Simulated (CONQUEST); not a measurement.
Runs of CONQUEST 1.3 on BiBrO. It takes space group P4/nmm (No. 129, tetragonal). Conventional cell: a = 3.916 Å, b = 3.916 Å, c = 8.077 Å, α = 90.00°, β = 90.00°, γ = 90.00°. Around Bi (site symmetry 4mm) lie 4 O at 2.32 Å. Br (site symmetry 4mm) has 4 Bi at 3.18 Å and 4 O at 3.42 Å as nearest neighbours. O (site symmetry -4m2) has 4 Bi at 2.32 Å as nearest neighbours. 

```csv
k mesh,gap on the mesh (eV),pressure (GPa),largest force (eV/Å)
9 × 9 × 4,2.13,8.0,1.47
7 × 7 × 4,2.11,8.0,1.47
5 × 5 × 3,2.12,8.0,1.48
6 × 6 × 3,2.17,8.0,1.48
4 × 4 × 2,(a),8.0,(b)
```

Alike in all rows: task single point; level PBE; potentials or basis PseudoDojo NC PBE, SZP, grid cutoff 150 Ha; no spin polarisation; cell as given; smearing fermi-dirac 0.05 eV.

Fill in the values left out.

(a) 2.22; (b) 1.49.

Caveats: the atomic basis is small; spin-orbit coupling is left out, which as a rule narrows the gap of such compounds by several tenths of an eV; the basis of atomic orbitals isn't converged, which shifts pressures, moduli and gaps; forces of over 1 eV/Å show positions far from the minimum, so gaps and moduli don't describe the material at rest; an odd mesh through Γ misses points on the zone boundary, where band edges often lie (some runs).

A k mesh can miss the band edges, and the runs leave out spin-orbit coupling on Bi, Br.

Timing: 5 timed runs behind this (PBE single point) took 51 to 98 s of wall time each (median 66 s), on one thread of Intel Xeon Platinum 8259CL (Skylake/Cascade Lake). Launch command: `OMP_NUM_THREADS=1 Conquest`. The hosts were shared with other jobs.
